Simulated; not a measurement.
LaBi under changes of volume

One of the cells (35.368 Å³/atom); the others are scaled copies at fixed shape and fractional positions:

```
CELL_PARAMETERS angstrom
0.00000 3.28250 3.28250
3.28250 0.00000 3.28250
3.28250 3.28250 0.00000
ATOMIC_POSITIONS crystal
Bi 0.50000 0.50000 0.50000
La 0.00000 0.00000 0.00000
```

```yaml
Program: an electronic-structure code
Functional: PBE
Potentials_or_basis: all-electron LAPW, scalar-relativistic
Cutoff: 177 eV (chosen from the basis error)
Basis_error_allowed: 0.0005 eV/atom
k_mesh: 7 × 7 × 7
Occupations: fermi-dirac, width 0.05 eV
Spin: no spin polarisation
```

```tsv
volume (Å³/atom)	energy over the lowest point (meV/atom)	pressure (GPa)
33.246	66.48	6.3
33.954	41.90	4.8
34.661	23.55	3.5
35.368	10.81	2.3
36.076	3.13	1.2
36.783	0.00	0.2
37.490	?	?
```

Problem. What does the run at 37.490 Å³/atom give?

Solution. Energy over the lowest point 0.97 meV/atom; pressure -0.7 GPa.

Worked out: A Birch-Murnaghan fit of order 3 (a polynomial in V^(-2/3)) to the other rows has its minimum at 36.95 Å³/atom, just outside them, with B0 = V·E''(V) = 48 GPa and B' = 4.3. It gives 1.00 meV/atom at 37.490 Å³/atom, against the run's 0.97, and -dE/dV = -0.7 GPa, against -0.7.

Energies are extrapolated to zero smearing.

Cost: 7 timed runs behind this (PBE single point; inputs of 2 atoms) needed 2.4 to 3.1 s of wall time each (median 2.7 s), on 2 threads of Intel Xeon 6975P-C (Granite Rapids). Launch command: `dft run input.yaml --threads 2 --pin off --max-ram 6144MiB --backend cpu --events-out ev --progress --plain --runs-dir out`. The hosts were shared with other jobs. The program was a development build.
